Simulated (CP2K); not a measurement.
The system is MnO2.

```
CELL_PARAMETERS angstrom
2.85658 0.00000 0.00000
-1.42829 2.47387 0.00000
0.00000 0.00000 4.60137
ATOMIC_POSITIONS crystal
Mn 0.00000 0.00000 0.50000
O 0.33333 0.66667 0.70629
O 0.66667 0.33333 0.29371
```

Measurements of this composition are mostly on another form, of space group No. 136.

Base run:

| Quantity | Value |
| --- | --- |
| Program | CP2K 2026.2 |
| Functional | PBE |
| Potentials or basis | GTH_POTENTIALS Mn GTH-PBE-q15; POTENTIAL_UZH O GTH-PBE-q6; TZVP-MOLOPT-SR-GTH, TZVP-MOLOPT-PBE-GTH basis |
| Density cutoff | 8163 eV |
| k mesh | 11 × 11 × 6 |
| Occupations | fermi-dirac, width 0.05 eV |
| Spin | collinear spin, ferromagnetic start |
| Starting moments | [4.0, 0.0, 0.0] μB |

Its results: pressure 5.5 GPa; site moments Mn +3.00; O -0.00 μB; largest force 0.375 eV/Å.

Q: The run is repeated on the same cell with these changes: functional from PBE to PBEsol; occupations from fermi-dirac, width 0.05 eV to fermi-dirac, width 0.0259 eV. What comes out?

A: Pressure -0.8 GPa; site moments Mn +3.01; O -0.00 μB; largest force 0.058 eV/Å.

Caveats: the basis of atomic orbitals isn't converged, which shifts pressures, moduli and gaps; a cell with one magnetic atom can't hold antiferromagnetic order, which such compounds often take; the potentials were made for another functional, which shifts forces and pressure (some runs).

Wall times with 3 atoms in the input: PBEsol band structure, 11 min; PBE band structure, 11 min. They ran on one thread of AMD EPYC 7R43 (Zen 3). Launch command: `OMP_NUM_THREADS=1 cp2k.psmp -i mno2_bands.inp -o mno2_bands.out`. The times give a sense of scale, and aren't a controlled comparison. The hosts were shared, so the times are rough.
